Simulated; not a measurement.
# MoPt (P-6m2): a series of runs

Runs on MoPt. Level: PBEsol. Tasks: single point.

Program: an electronic-structure code. These are calculated values, not measurements. Logs are shortened: lines on timing, memory, paths and dates and some standing lists are left out, and cuts for length are marked.

### Step 1. The undisturbed crystal

Symmetry: P-6m2, No. 187, hexagonal system. Conventional cell: a = 2.821 Å, b = 2.821 Å, c = 4.527 Å, α = 90.00°, β = 90.00°, γ = 120.00°. Pt (site symmetry -6m2) is surrounded by 6 Mo at 2.79 Å and 6 Pt at 2.82 Å. Mo (site symmetry -6m2) has 6 Pt at 2.79 Å and 6 Mo at 2.82 Å as nearest neighbours.

The cell comes from a database or a generator and needn't be the stable form of this composition.

### Step 2. Single point, PBEsol, 15.61 Å³/atom (strain_z_fixed_volume = -0.04)

File input.yaml:

```yaml
crystal:
  lattice:
    - [2.8796555851, 0.0, 0.0]
    - [-1.4398277926, 2.4938548908, 0.0]
    - [0.0, 0.0, 4.34600448]
  atoms:
    - { symbol: Pt, position: [0.3333333333, 0.6666666667, 0.5] }
    - { symbol: Mo, position: [0.6666666667, 0.3333333333, 0.0] }
kpoints:
  mp_grid: { grid: [11, 11, 6] }
scf:
  occupations: { method: fermi_dirac, width: 0.05 }
hamiltonian:
  xc: pbesol
  pseudopotentials: { kind: all_electron, lapw: { basis_error: 0.001 } }
output:
  forces: true
  stress: true
  eigenvalues: true
```

Potentials or basis: all-electron LAPW, scalar-relativistic.

Run with:

```console
$ dft run input.yaml --threads 1 --pin off --max-ram 3072MiB --backend cpu --events-out ev --progress --plain --runs-dir out
```

What it wrote:

```text
Warning: RAYON_NUM_THREADS=1 ignored (pool sized by the plan → 1); use --threads N
LAPW: plane waves up to 8.314 Å⁻¹, error target 1.0e-3 eV per atom; small_component_spin mean_spin; Mo in spheres of 1.334 Å, 30 of its electrons in bands, Dirac shells []; Pt in spheres of 1.402 Å, 42 of its electrons in bands, Dirac shells [] (how accurate: hamiltonian.pseudopotentials.lapw.basis_error, Limitations)
Engine: dft, aarch64-unknown-linux-gnu
Pseudopotentials: kind: all_electron
Pseudopotential: Pt, LAPW, valence charge 42, lapw/all_electron/scalar/gaussian/Pt, Koelling and Harmon's equation, gaussian nucleus
Pseudopotential: Mo, LAPW, valence charge 30, lapw/all_electron/scalar/gaussian/Mo, Koelling and Harmon's equation, gaussian nucleus
Functional definition: PBEsol
  exchange = pbesol_x
  correlation = pbesol_c
Crystal: 2 atoms, lattice volume = 31.211 Å³
Basis set: ecut = 263.38013013253976 eV, 299 PW (Γ), exchange–correlation at level 2
Bands: 44, of which v1, the nominal top of the filled ones, is band 36 counted from 1 (35 counted from 0)
Symmetry: 12 space group operations
Space group: P-6m2 (ITA 187), of the structure as read, at distance tolerance 3.1e-5 Å
k-points: 64 of 726 (time reversal used)
Non-local potential: Pt, projectors of the file, none
Non-local potential: Mo, projectors of the file, none
Initial density: superposition of atomic densities (chi_scale 0.1, normalization cell, long waves kept (reshape's long-wave potential 0.00 eV rms))
Initial wavefunctions: plane waves of lowest kinetic energy (no species holds an atomic orbital)
Functional: x = pbesol(κ = 0.804, μ = 0.12345679012345678), c = pbesol(β = 0.046)
iter 1 solved again at ethr=1.80e-3 eV; its pass at ethr=1.00e-1 eV (dr2=1.29e0 eV) is discarded
SCF iter   1: F=—  HF=-610939.101384 eV  |F-HF|=—  |Δ(HF+E_count)|=         —  Δρ=5.44e-2  dr2=1.29e0  ethr=1.80e-3  ⟨swp⟩=2.0  Hψ=17053  notcnv=0
preconditioner: auto → Kerker (q_TF=auto, 3.136 Å⁻¹)  [metal: Δε(μ)=0.060 eV  Ē_g=10.916 eV  σ=0.050 eV  W_gap=0.29  n_scr=22 (ndim 8)  ℏωp=26.6 eV  f_vac=0.000  D(μ)=1.62/eV (n_scr^D=22)]
SCF iter   2: F=—  HF=-610938.274838 eV  |F-HF|=—  |Δ(HF+E_count)|=   8.27e-1  Δρ=4.51e-2  dr2=1.26e0  ethr=1.80e-3  ⟨swp⟩=2.5  Hψ=8230  notcnv=0
SCF iter   3: F=—  HF=-610937.794109 eV  |F-HF|=—  |Δ(HF+E_count)|=   4.81e-1  Δρ=2.05e-2  dr2=2.50e-1  ethr=1.74e-3  ⟨swp⟩=2.0  Hψ=7872  notcnv=0
SCF iter   4: F=—  HF=-610937.735419 eV  |F-HF|=—  |Δ(HF+E_count)|=   5.87e-2  Δρ=1.26e-2  dr2=6.15e-2  ethr=3.47e-4  ⟨swp⟩=2.0  Hψ=8309  notcnv=0
SCF iter   5: F=—  HF=-610937.724383 eV  |F-HF|=—  |Δ(HF+E_count)|=         —  Δρ=4.94e-3  dr2=1.18e-2  ethr=8.54e-5  ⟨swp⟩=2.0  Hψ=8258  notcnv=0
the basis was enlarged: its passes take 413.4 KiB over the memory plan, 1 of 1 planned eigensolver slots
SCF iter   6: F=—  HF=-610937.722902 eV  |F-HF|=—  |Δ(HF+E_count)|=   1.48e-3  Δρ=1.88e-3  dr2=1.64e-3  ethr=1.63e-5  ⟨swp⟩=2.0  Hψ=8259  notcnv=0
SCF iter   7: F=—  HF=-610937.722741 eV  |F-HF|=—  |Δ(HF+E_count)|=   1.61e-4  Δρ=7.87e-4  dr2=3.78e-4  ethr=2.28e-6  ⟨swp⟩=2.0  Hψ=8228  notcnv=0
SCF iter   8: F=—  HF=-610937.722687 eV  |F-HF|=—  |Δ(HF+E_count)|=   5.47e-5  Δρ=3.47e-4  dr2=8.59e-5  ethr=5.25e-7  ⟨swp⟩=2.0  Hψ=8228  notcnv=0
SCF iter   9: F=—  HF=-610937.722675 eV  |F-HF|=—  |Δ(HF+E_count)|=   1.19e-5  Δρ=1.25e-4  dr2=1.26e-5  ethr=1.19e-7  ⟨swp⟩=2.0  Hψ=8228  notcnv=0
SCF iter  10: F=—  HF=-610937.722673 eV  |F-HF|=—  |Δ(HF+E_count)|=   1.51e-6  Δρ=4.16e-5  dr2=1.60e-6  ethr=1.76e-8  ⟨swp⟩=2.0  Hψ=8228  notcnv=0
iter 11 solved again at ethr=9.23e-11 eV; its pass at ethr=2.22e-9 eV (dr2=6.65e-8 eV) is discarded
SCF iter  11: F=—  HF=-610937.722673 eV  |F-HF|=—  |Δ(HF+E_count)|=   3.18e-7  Δρ=1.19e-5  dr2=6.64e-8  ethr=9.23e-11  ⟨swp⟩=2.0  Hψ=13960  notcnv=0
SCF iter  12: F=-610937.722673 eV  HF=-610937.722673 eV  |F-HF|=5.70e-9  |Δ(HF+E_count)|=   3.86e-8  Δρ=8.57e-6  dr2=1.11e-8  ethr=9.23e-11  ⟨swp⟩=2.0  Hψ=8228  notcnv=0
SCF 1 converged in 12 iterations: F = -610937.722673 eV  dr2 = 1.11e-8
SCF converged after 12 iterations
Free energy (F): -610937.722673 eV
Harris-Foulkes:  -610937.722673 eV  (|F-HF|=5.70e-9)
Internal energy: -610937.710725 eV  (E = F + TS)
E sigma→0 (E₀):  -610937.716699 eV
Entropy (-TS):   -0.011948 eV (-5.974 meV/atom)
Fermi energy:    25.659471 eV
--- Per-component energies (eV) ---
  E_band       = -7476.244617
  E_kinetic    = 682782.055705
  E_xc         = -12864.366474
  E_electrostatic = -1280855.399956  (all electrons and nuclei)
  E_smearing   = -0.011948  (= −TS)
  E_closure    = 0.000000  (closes the sum)
  E_atoms      = -610918.734528  (free atoms, spherical and without spin; not in F)
  Σ components = -610937.722673   (vs F -610937.722673, Δ=0.00e0)
  Basis errors (estimates in eV, not in F): energy 2.4e-4 per atom: plane waves 2.0e-4 (1.1e-4 summed), levels above the bands 5.7e-120, relativity 3.6e-8, radial functions 3.7e-5, core shells 3.2e-7; eigenvalues (radial functions only) 3.3e-6; not estimated: angular momenta, meshes, grids; target (lapw.basis_error) 1.0e-3; muffin-tin radii Mo 1.334 Å, Pt 1.402 Å
--- Forces (eV/Å), atoms counted from 1 ---
  atom   1  Pt     0.00000000     0.00000000     0.00000000
  atom   2  Mo    -0.00000000    -0.00000000     0.00000000
  max |Σ_I F_I| component: 4.63e-17 eV/Å
--- Stress (GPa, compression-positive) ---
      -14.921719      -0.000000       0.000000
       -0.000000     -14.921719       0.000000
        0.000000       0.000000       3.243311
  P = ⅓ Tr σ = -8.8667 GPa (-88.667 kbar)
--- Band table (eV; the first three rows and the last of 64) ---
  k-point 0: bands = ["-350.0044", "-349.9819", "-349.9819", "-278.0864", "-278.0417", "-278.0417", "-277.9420", "-277.9420", "-192.1625", "-192.1625", "-192.1575", "-192.1401", "-192.1401", "-73.4156", "-42.0300", "-42.0090", "-42.0090", "-41.9528", "-41.9528", "-41.8751", "-41.8728", "-35.3985", "-27.7331", "-27.3945", "-27.3945", "-9.5948", "-8.9766", "-8.9766", "16.4124", "19.2456", "21.8345", "21.8345", "22.8959", "22.8959", "23.7141", "24.9507", "24.9507", "26.5381", "27.6248", "27.6248", "34.7389", "38.7753", "41.8530", "42.4262"]
  k-point 1: bands = ["-350.0044", "-349.9819", "-349.9819", "-278.0864", "-278.0417", "-278.0417", "-277.9420", "-277.9420", "-192.1625", "-192.1625", "-192.1575", "-192.1401", "-192.1401", "-73.4156", "-42.0300", "-42.0090", "-42.0090", "-41.9528", "-41.9528", "-41.8751", "-41.8728", "-35.3994", "-27.7302", "-27.3945", "-27.3945", "-9.6055", "-8.9768", "-8.9768", "16.6898", "19.3787", "21.7550", "21.7550", "22.8539", "22.8539", "23.4331", "25.1291", "25.1291", "25.6470", "27.6733", "27.6733", "36.0650", "38.3638", "41.2823", "43.1665"]
  k-point 2: bands = ["-350.0044", "-349.9819", "-349.9819", "-278.0864", "-278.0417", "-278.0417", "-277.9420", "-277.9420", "-192.1625", "-192.1625", "-192.1575", "-192.1401", "-192.1401", "-73.4156", "-42.0300", "-42.0090", "-42.0090", "-41.9528", "-41.9528", "-41.8751", "-41.8728", "-35.4014", "-27.7243", "-27.3944", "-27.3944", "-9.6268", "-8.9773", "-8.9773", "17.3574", "19.7614", "21.6479", "21.6479", "22.4981", "22.6920", "22.6920", "24.3785", "25.6111", "25.6111", "27.6568", "27.6568", "37.8411", "38.9910", "40.0419", "43.0420"]
  k-point 63: bands = ["-350.0044", "-349.9819", "-349.9819", "-278.0864", "-278.0417", "-278.0417", "-277.9420", "-277.9420", "-192.1625", "-192.1625", "-192.1575", "-192.1401", "-192.1401", "-73.4016", "-42.0295", "-42.0097", "-42.0095", "-41.9526", "-41.9525", "-41.8749", "-41.8738", "-35.2638", "-27.6973", "-27.5837", "-27.5378", "-9.6425", "-9.4809", "-9.4683", "20.2480", "20.3160", "20.9698", "21.1316", "21.8459", "23.7740", "24.5079", "25.2567", "25.5852", "27.7529", "31.0189", "33.2450", "33.3205", "35.0906", "36.0667", "37.0243"]
```

It took 49 s on 1 thread of Arm Neoverse V2, shared host; peak memory 0.39 GiB.

What came out:

| Item | Value |
| --- | --- |
| Free energy | -610937.7227 eV |
| Pressure | -8.9 GPa |
| Band gap on the k mesh | none (metal or under the smearing width) |

### Step 3. Single point, PBEsol, 15.61 Å³/atom (strain_z_fixed_volume = -0.02)

input.yaml: that of step 2 with these lines changed.

```diff
@@ -2,5 +2,5 @@
   lattice:
-    - [2.8796555851, 0.0, 0.0]
-    - [-1.4398277926, 2.4938548908, 0.0]
-    - [0.0, 0.0, 4.34600448]
+    - [2.8501198753, 0.0, 0.0]
+    - [-1.4250599376, 2.4682762158, 0.0]
+    - [0.0, 0.0, 4.43654624]
   atoms:
```

Potentials or basis: all-electron LAPW, scalar-relativistic.

Run with:

```console
$ dft run input.yaml --threads 1 --pin off --max-ram 3072MiB --backend cpu --events-out ev --progress --plain --runs-dir out
```

Run time: 49 s. Hardware: 1 thread of Arm Neoverse V2, shared host; peak memory 0.39 GiB.

The run converged. Its results:

| Property | Result |
| --- | --- |
| Free energy | -610937.7791 eV |
| Pressure | -10.2 GPa |
| Band gap on the k mesh | none (metal or under the smearing width) |
